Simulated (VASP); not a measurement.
Crystal: CuPd.

```
Cu Pd
1.0
     2.98800    0.00000    0.00000
     0.00000    2.98800    0.00000
     0.00000    0.00000    2.98800
Cu Pd
1 1
Direct
  0.00000 0.00000 0.00000
  0.50000 0.50000 0.50000
```

- Program: VASP 6.6.1
- Task: relaxation of cell and atoms
- Functional: PBE
- Dispersion: D3(BJ)
- Potentials or basis: VASP PAW PBE potentials, release 64 (Cu, Pd)
- Cutoff: 600 eV
- k mesh: 12 × 12 × 12
- Occupations: methfessel-paxton, width 0.1 eV
- Spin: no spin polarisation

At the start: pressure -3.5 GPa; volume 13.34 Å³/atom.

Question: How do energy, volume and symmetry change on relaxing?

Answer: Over 4 steps the energy falls by 2.8 meV/atom and the volume is 13.09 Å³/atom (-1.9 %); space group Pm-3m (No. 221, to 0.05 Å).

The path:
```tsv
step	energy change (eV)	largest force (eV/Å)	pressure (GPa)	volume (Å³)
1	0.0000	0.0000	-3.51	26.68
2	0.0019	0.0000	4.25	25.57
3	-0.0057	0.0000	0.16	26.16
4	-0.0057	0.0000	-0.12	26.18
```

Final structure:
```cif
data_structure
_symmetry_space_group_name_H-M 'P 1'
_symmetry_Int_Tables_number 1
_cell_length_a 2.9693
_cell_length_b 2.9693
_cell_length_c 2.9693
_cell_angle_alpha 90.000
_cell_angle_beta 90.000
_cell_angle_gamma 90.000
_cell_volume 26.18
loop_
_atom_site_label
_atom_site_type_symbol
_atom_site_fract_x
_atom_site_fract_y
_atom_site_fract_z
_atom_site_occupancy
Cu1 Cu 0.00000 0.00000 0.00000 1
Pd1 Pd 0.50000 0.50000 0.50000 1
```

Caveat: pairwise dispersion overbinds metals, which lowers pressure and volume.

Time and hardware: the PBE+D3(BJ) cell relaxation behind this (2 atoms in its input) took 35 s of wall time on one MPI rank of Intel Xeon Platinum 8488C (Sapphire Rapids). The command was `mpirun -np 1 vasp_std > vasp.out`. The host was shared with other jobs.
